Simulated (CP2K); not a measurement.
Runs of CP2K 2026.2 on NiO. It takes space group Fm-3m (No. 225, cubic). The conventional cell has a = 4.172 Å, b = 4.172 Å, c = 4.172 Å, α = 90.00°, β = 90.00°, γ = 90.00°. Ni (site symmetry m-3m) is surrounded by 6 O at 2.09 Å. O (site symmetry m-3m) has 6 Ni at 2.09 Å as nearest neighbours. 

```tsv
task	level	potentials or basis	cell	smearing	EPS_DEFAULT	MIXING ALPHA	NBUFFER	NGRIDS	points a segment of the path (NPOINTS)	pressure (GPa)	moment (μB)
band structure	PBEsol	GTH_POTENTIALS Ni GTH-PBE-q18; POTENTIAL_UZH O GTH-PBE-q6; TZVP-MOLOPT-SR-GTH, TZVP-MOLOPT-PBE-GTH basis	as given	fermi-dirac 0.1 eV	1.0E-9	0.25	5	5	6	(a)	1.69
single point	PBE	GTH_POTENTIALS Ni GTH-PBE-q18; POTENTIAL_UZH O GTH-PBE-q6; TZVP-MOLOPT-SR-GTH, TZVP-MOLOPT-PBE-GTH basis	as given	fermi-dirac 0.05 eV	1.0E-10	0.4	6	4	-	9.0	1.92
band structure	LDA	GTH_POTENTIALS Ni GTH-PADE-q18, O GTH-PADE-q6; TZVP-MOLOPT-SR-GTH, TZVP-MOLOPT-PBE-GTH basis	as given	fermi-dirac 0.01 eV	1.0E-9	0.4	6	5	10	-16.9	1.30
single point	PBE	GTH_POTENTIALS Ni GTH-PBE-q18; POTENTIAL_UZH O GTH-PBE-q6; TZVP-MOLOPT-SR-GTH, TZVP-MOLOPT-PBE-GTH basis	atoms moved at random, drawn with an rms of 0.05 Å	fermi-dirac 0.05 eV	1.0E-10	0.4	6	5	-	9.4	1.94
```

Alike in all rows: spin collinear, ferromagnetic start; k mesh 11 × 11 × 11.

Fill in the values left out.

(a) -3.4.

Caveats: the basis of atomic orbitals isn't converged, which shifts pressures, moduli and gaps; a cell with one magnetic atom can't hold antiferromagnetic order, which such compounds often take; the potentials were made for another functional, which shifts forces and pressure (some runs).

Wall time of the runs with 2 atoms in the input: PBE single point (2 runs), 4.8 to 7.4 min each on 2 threads of Arm Neoverse V1; PBEsol band structure, 16 min on one thread of Arm Neoverse N1; LDA band structure, 16 min on one thread of Arm Neoverse N1. Launch command of the longest: `OMP_NUM_THREADS=1 cp2k.psmp -i nio_bands.inp -o nio_bands.out`. This isn't a like-for-like benchmark. The hosts were shared with other jobs.
